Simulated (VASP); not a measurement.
# Sc2Al (P6_3/mmc) in VASP: a series of runs

Aim: see how the results for Sc2Al move with the level of theory and the settings. Levels: RPBE, RPBE+D4. Tasks: single point.

All numbers are computed with VASP 6.6.1; they aren't measurements. Logs are shortened: lines on timing, memory, paths and dates and some standing lists are left out, and cuts for length are marked.

## 1. The structure

It takes space group P6_3/mmc (No. 194, hexagonal). The conventional cell has a = 4.893 Å, b = 4.893 Å, c = 6.161 Å, α = 90.00°, β = 90.00°, γ = 120.00°. Sc (site symmetry -6m2) is surrounded by 5 Al at 2.82 to 3.08 Å and 6 Sc at 3.22 Å. Around Sc (site symmetry -3m) lie 8 Sc at 3.08 to 3.22 Å and 6 Al at 3.22 Å. Al (site symmetry -6m2) has 11 Sc at 2.82 to 3.22 Å as nearest neighbours.

The cell comes from a database or a generator and needn't be the stable form of this composition.

## 2. Single point, RPBE

The input, INCAR:

```
SYSTEM = Sc2Al
ALGO = Normal ; EDIFF = 1E-6
ENCUT = 500 ; GGA = RP
ISIF = 2 ; ISMEAR = 0
LASPH = .TRUE. ; LCHARG = .TRUE.
LELF = .TRUE. ; LREAL = .FALSE.
LVHAR = .TRUE. ; LWAVE = .FALSE.
NELM = 80 ; PREC = Accurate
SIGMA = 0.05
```

The input, KPOINTS:

```
k-points
0
G
  6 6 5
  0 0 0
```

The input, POSCAR:

```
Sc2Al
4.8926
    1.000002330152      0.000000000000      0.000000000000
   -0.500001165066      0.866027421759      0.000000000000
    0.000000000000      0.000000000000      1.259334621674
Sc Al
4 2
Direct
    0.6666666667      0.3333333333      0.2500000000
    0.3333333333      0.6666666667      0.7500000000
    0.0000000000      0.0000000000      0.5000000000
    0.0000000000      0.0000000000      0.0000000000
    0.6666666667      0.3333333333      0.7500000000
    0.3333333333      0.6666666667      0.2500000000
```

Potentials or basis: VASP PAW PBE potentials, release 64 (Sc_sv, Al).

On the command line:

```bash
> cat potpaw_PBE.64/Sc_sv/POTCAR potpaw_PBE.64/Al/POTCAR > POTCAR
> mpirun -np 1 vasp_std > vasp.out
```

OUTCAR:

```text
SYSTEM = Sc2Al
   EDIFF = 1E-6
   ENCUT = 500
   GGA = RP
   ISIF = 2
   ISMEAR = 0
   LASPH = .TRUE.
   LREAL = .FALSE.
   NELM = 80
   PREC = Accurate

 ion  position               nearest neighbor table
   1  0.667  0.333  0.250-   6 2.82   6 2.82   6 2.82   5 3.08   5 3.08   3 3.22   4 3.22   3 3.22
                             4 3.22   3 3.22   4 3.22
   2  0.333  0.667  0.750-   5 2.82   5 2.82   5 2.82   6 3.08   6 3.08   3 3.22   4 3.22   4 3.22
                             3 3.22   4 3.22   3 3.22
   3  0.000  0.000  0.500-   4 3.08   4 3.08   1 3.22   5 3.22   6 3.22   2 3.22   2 3.22   6 3.22
                             1 3.22   5 3.22   1 3.22   5 3.22   2 3.22   6 3.22
   4  0.000  0.000  0.000-   3 3.08   3 3.08   1 3.22   5 3.22   6 3.22   2 3.22   2 3.22   6 3.22
                             1 3.22   5 3.22   1 3.22   5 3.22   2 3.22   6 3.22
   5  0.667  0.333  0.750-   2 2.82   2 2.82   2 2.82   1 3.08   1 3.08   3 3.22   4 3.22   3 3.22
                             4 3.22   3 3.22   4 3.22
   6  0.333  0.667  0.250-   1 2.82   1 2.82   1 2.82   2 3.08   2 3.08   3 3.22   4 3.22   4 3.22
                             3 3.22   4 3.22   3 3.22

  LATTYP: Found a hexagonal cell.
 ALAT       =     4.8926114005
 C/A-ratio  =     1.2593316872

  Lattice vectors:

 A1 = (   4.8926114005,   0.0000000000,   0.0000000000)
 A2 = (  -2.4463057002,   4.2371257637,   0.0000000000)
 A3 = (   0.0000000000,   0.0000000000,   6.1614205700)

Analysis of symmetry for initial positions (statically):
=====================================================================
 Subroutine PRICEL returns:
 Original cell was already a primitive cell.

 Routine SETGRP: Setting up the symmetry group for a
 hexagonal supercell.

 Subroutine GETGRP returns: Found 24 space group operations
 (whereof 12 operations were pure point group operations)
 out of a pool of 24 trial point group operations.

The static configuration has the point symmetry D_3d.
 The point group associated with its full space group is D_6h.

Analysis of symmetry for dynamics (positions and initial velocities):
=====================================================================
 Subroutine PRICEL returns:
 Original cell was already a primitive cell.

 Routine SETGRP: Setting up the symmetry group for a
 hexagonal supercell.

 Subroutine GETGRP returns: Found 24 space group operations
 (whereof 12 operations were pure point group operations)
 out of a pool of 24 trial point group operations.

The dynamic configuration has the point symmetry D_3d.
 The point group associated with its full space group is D_6h.

 Subroutine INISYM returns: Found 24 space group operations
 (whereof 12 operations are pure point group operations),
 and found     1 'primitive' translations

----------------------------------------------------------------------------------------

                                     Primitive cell

  volume of cell :     127.7300

  direct lattice vectors                    reciprocal lattice vectors
     4.892611401  0.000000000  0.000000000     0.204389827  0.118004522  0.000000000
    -2.446305700  4.237125764  0.000000000     0.000000000  0.236009044  0.000000000
     0.000000000  0.000000000  6.161420570     0.000000000  0.000000000  0.162300234

  length of vectors
     4.892611401  4.892611400  6.161420570     0.236009044  0.236009044  0.162300234

  position of ions in fractional coordinates (direct lattice)
     0.666666667  0.333333333  0.250000000
     0.333333333  0.666666667  0.750000000
     0.000000000  0.000000000  0.500000000
     0.000000000  0.000000000  0.000000000
     0.666666667  0.333333333  0.750000000
     0.333333333  0.666666667  0.250000000

  ion indices of the primitive-cell ions
   primitive index   ion index
                 1           1
                 2           2
                 3           3
                 4           4
                 5           5
                 6           6

----------------------------------------------------------------------------------------

 KPOINTS: k-points

Automatic generation of k-mesh.
 Grid dimensions read from file:
 generate k-points for:    6    6    5

 Generating k-lattice:

  Cartesian coordinates                     Fractional coordinates (reciprocal lattice)
     0.034064971  0.019667420  0.000000000     0.166666667 -0.000000000  0.000000000
     0.000000000  0.039334841  0.000000000     0.000000000  0.166666667  0.000000000
     0.000000000  0.000000000  0.032460047     0.000000000  0.000000000  0.200000000

  Length of vectors
     0.039334841  0.039334841  0.032460047

  Shift w.r.t. Gamma in fractional coordinates (k-lattice)
     0.000000000  0.000000000  0.000000000

 Subroutine IBZKPT returns following result:
 ===========================================

 Found     21 irreducible k-points:

 Following reciprocal coordinates:
            Coordinates               Weight
  0.000000  0.000000  0.000000      1.000000
  0.166667  0.000000  0.000000      6.000000
  0.333333  0.000000  0.000000      6.000000
  0.500000  0.000000  0.000000      3.000000
  0.166667  0.166667  0.000000      6.000000
  0.333333  0.166667  0.000000     12.000000
[... 13 lines left out ...]
  0.333333  0.166667  0.400000     24.000000
  0.333333  0.333333  0.400000      4.000000
   k-points           NKPTS =     21   k-points in BZ     NKDIM =     21   number of bands    NBANDS=     30
   number of dos      NEDOS =    301   number of ions     NIONS =      6
   total plane-waves  NPLWV =  62208
   dimension x,y,z NGX =    36 NGY =   36 NGZ =   48
   dimension x,y,z NGXF=    72 NGYF=   72 NGZF=   96
   ions per type =               4   2
   NGX,Y,Z   is equivalent  to a cutoff of  12.23, 12.23, 12.95 a.u.
   NGXF,Y,Z  is equivalent  to a cutoff of  24.46, 24.46, 25.90 a.u.
 SYSTEM =  Sc2Al
   PREC   = accura    normal or accurate (medium, high low for compatibility)
   ISTART =      0    job   : 0-new  1-cont  2-samecut
   ICHARG =      2    charge: 1-file 2-atom 10-const
   ISPIN  =      1    spin polarized calculation?
   LNONCOLLINEAR =      F non collinear calculations
   LSORBIT =      F    spin-orbit coupling
   LASPH  =      T    aspherical Exc in radial PAW
   ENCUT  =  500.0 eV  36.75 Ry    6.06 a.u.   8.92  8.92 11.23*2*pi/ulx,y,z
   NELM   =     80;   NELMIN=  2; NELMDL= -5     # of ELM steps
   EDIFF  = 0.1E-05   stopping-criterion for ELM
   LREAL  =      F    real-space projection
   EDIFFG = 0.1E-04   stopping-criterion for IOM
   NSW    =      0    number of steps for IOM
   IBRION =     -1    ionic relax: 0-MD 1-quasi-New 2-CG
   NFREE  =      0    steps in history (QN), initial steepest desc. (CG)
   ISIF   =      2    stress and relaxation
   ISYM   =      2    0-nonsym 1-usesym 2-fastsym
   POTIM  = 0.5000    time-step for ionic-motion
   TEBEG  =    0.0;   TEEND  =   0.0 temperature during run
   PSTRESS=    0.0 pullay stress
   NELECT =      50.0000    total number of electrons
   NUPDOWN=      -1.0000    fix difference up-down
   EMIN   =  10.00;   EMAX   =-10.00  energy-range for DOS
   EFERMI =   0.00;   METHOD = LEGACY
   ISMEAR =     0;   SIGMA  =   0.05  broadening in eV -4-tet -1-fermi 0-gaus
   EFERMI_NEDOS =   21; number of points for ismear=-14 and -15
   IALGO  =     38    algorithm
   IMIX   =      4    mixing-type and parameters
     AMIX     =   0.40;   BMIX     =  1.00
     AMIX_MAG =   1.60;   BMIX_MAG =  1.00
  volume/ion in A,a.u.               =      21.29       143.66
  Fermi-wavevector in a.u.,A,eV,Ry     =   1.197569  2.263077 19.513086  1.434171
  Thomas-Fermi vector in A             =   2.333480
   LORBIT       =      0    0 simple, 1 ext, 2 COOP (PROOUT), +10 PAW based schemes
   GGA     = RP    functional components
   LHFCALC =     F    Hartree Fock is set to
   AEXX    =    0.0000 exact exchange contribution
   IVDW    =     0    specifies the selected vdW correction
   LEPSILON=     F    determine dielectric tensor
   LRPA    =     F    only Hartree local field effects (RPA)
 non-spin polarized calculation
 Gauss-broadening in eV      SIGMA  =   0.05
  energy-cutoff  :      500.00
  volume of cell :      127.73
 maximum number of plane-waves:      3267
 NGX is ok and might be reduce to    36
   NGX = 17   NGY = 17   NGZ = 23

 number of electron      50.0000002 magnetization

 Free energy of the ion-electron system (eV)
  ---------------------------------------------------
  ext. energy  EPLUGINS =         0.00000000
  ---------------------------------------------------
  free energy    TOTEN  =       -32.79789145 eV

  energy without entropy =      -32.78800325  energy(sigma->0) =      -32.79294735

 E-fermi :   4.9523     XC(G=0):  -9.9785

 val. band max:        4.9455389500   @ k =   0.0000   0.0000   0.2000
 cond. band min:       4.9618110821   @ k =   0.1667   0.0000   0.4000
 fundamental gap:      0.0162721321
 Fermi energy:         4.9522694488

 k-point     1 :       0.0000    0.0000    0.0000
  band No.  band energies     occupation
      1     -44.7277      2.00000
      2     -44.6742      2.00000
      3     -44.6431      2.00000
      4     -44.6304      2.00000
      5     -23.4150      2.00000
      6     -23.3837      2.00000
[... 22 lines left out ...]
     29       6.7989      0.00000
     30       6.9556      0.00000

 k-point     2 :       0.1667    0.0000    0.0000
  band No.  band energies     occupation
      1     -44.7249      2.00000
      2     -44.6742      2.00000
      3     -44.6432      2.00000
      4     -44.6331      2.00000
      5     -23.4332      2.00000
      6     -23.3925      2.00000
[... 22 lines left out ...]
     29       6.8064      0.00000
     30       6.8189      0.00000

 k-point     3 :       0.3333    0.0000    0.0000
  band No.  band energies     occupation
      1     -44.7184      2.00000
      2     -44.6741      2.00000
      3     -44.6436      2.00000
      4     -44.6390      2.00000
      5     -23.4629      2.00000
      6     -23.4082      2.00000
[... 22 lines left out ...]
     29       6.2949      0.00000
     30       6.4539      0.00000

 k-point     4 :       0.5000    0.0000    0.0000
  band No.  band energies     occupation
      1     -44.7148      2.00000
      2     -44.6741      2.00000
      3     -44.6444      2.00000
      4     -44.6417      2.00000
      5     -23.4752      2.00000
      6     -23.4154      2.00000
[... 22 lines left out ...]
     29       6.0662      0.00000
     30       6.2079      0.00000

 k-point     5 :       0.1667    0.1667    0.0000
  band No.  band energies     occupation
      1     -44.7201      2.00000
      2     -44.6741      2.00000
      3     -44.6434      2.00000
      4     -44.6376      2.00000
      5     -23.4561      2.00000
      6     -23.3950      2.00000
[... 22 lines left out ...]
     29       6.3851      0.00000
     30       6.5008      0.00000
[... 427 lines left out ...]
     29       6.0662      0.00000
     30       6.1241      0.00000

 k-point    19 :       0.1667    0.1667    0.4000
  band No.  band energies     occupation
      1     -44.7054      2.00000
      2     -44.6915      2.00000
      3     -44.6399      2.00000
      4     -44.6385      2.00000
      5     -23.3762      2.00000
      6     -23.3638      2.00000
[... 22 lines left out ...]
     29       6.3528      0.00000
     30       6.4383      0.00000

 k-point    20 :       0.3333    0.1667    0.4000
  band No.  band energies     occupation
      1     -44.7011      2.00000
      2     -44.6886      2.00000
      3     -44.6429      2.00000
      4     -44.6425      2.00000
      5     -23.3905      2.00000
      6     -23.3820      2.00000
[... 22 lines left out ...]
     29       6.0158      0.00000
     30       6.0633      0.00000

 k-point    21 :       0.3333    0.3333    0.4000
  band No.  band energies     occupation
      1     -44.6995      2.00000
      2     -44.6875      2.00000
      3     -44.6440      2.00000
      4     -44.6440      2.00000
      5     -23.3960      2.00000
      6     -23.3960      2.00000
[... 22 lines left out ...]
     29       6.1147      0.00000
     30       6.1157      0.00000

------------------------ aborting loop because EDIFF is reached ----------------------------------------

  FORCE on cell =-STRESS in cart. coord.  units (eV):
  Direction    XX          YY          ZZ          XY          YZ          ZX
  --------------------------------------------------------------------------------------
  -------------------------------------------------------------------------------------
  Total        1.9393242      1.9393242      1.6765371      0.0000000      0.0000000      0.0000000
  in kB       24.3258525     24.3258525     21.0295902      0.0000000      0.0000000      0.0000000
  external PRESSURE =      23.2270984 kB  Pullay stress =       0.0000000 kB

 VOLUME and BASIS-vectors are now :
 -----------------------------------------------------------------------------
  energy-cutoff  :      500.00
  volume of cell :      127.73
      direct lattice vectors                 reciprocal lattice vectors
     4.892611401  0.000000000  0.000000000     0.204389827  0.118004522  0.000000000
    -2.446305700  4.237125764  0.000000000     0.000000000  0.236009044  0.000000000
     0.000000000  0.000000000  6.161420570     0.000000000  0.000000000  0.162300234

 POSITION                                       TOTAL-FORCE (eV/Angst)
 -----------------------------------------------------------------------------------
      2.44631      1.41238      1.54036         0.000000     -0.000000      0.000000
     -0.00000      2.82475      4.62107        -0.000000      0.000000      0.000000
      0.00000      0.00000      3.08071         0.000000      0.000000      0.000000
      0.00000      0.00000      0.00000        -0.000000      0.000000      0.000000
      2.44631      1.41238      4.62107         0.000000      0.000000      0.000000
     -0.00000      2.82475      1.54036        -0.000000      0.000000      0.000000
 -----------------------------------------------------------------------------------
    total drift:                               -0.000000      0.000000     -0.000000

  FREE ENERGIE OF THE ION-ELECTRON SYSTEM (eV)
  ---------------------------------------------------
  free  energy   TOTEN  =       -32.7978914507 eV

  energy  without entropy=      -32.7880032543  energy(sigma->0) =      -32.79294735
```

Run time: 2.6 min. Hardware: 1 thread of AMD EPYC 7R43 (Zen 3), shared host; peak memory 0.21 GiB.

What came out:

| Item | Value |
| --- | --- |
| Free energy | -32.7979 eV |
| Pressure | 2.3 GPa |
| Band gap on the k mesh | none (metal or under the smearing width) |

Caveat: the PAW data sets were made with another functional, which shifts forces and pressure a little.

(Continued in part 2 of 2.)
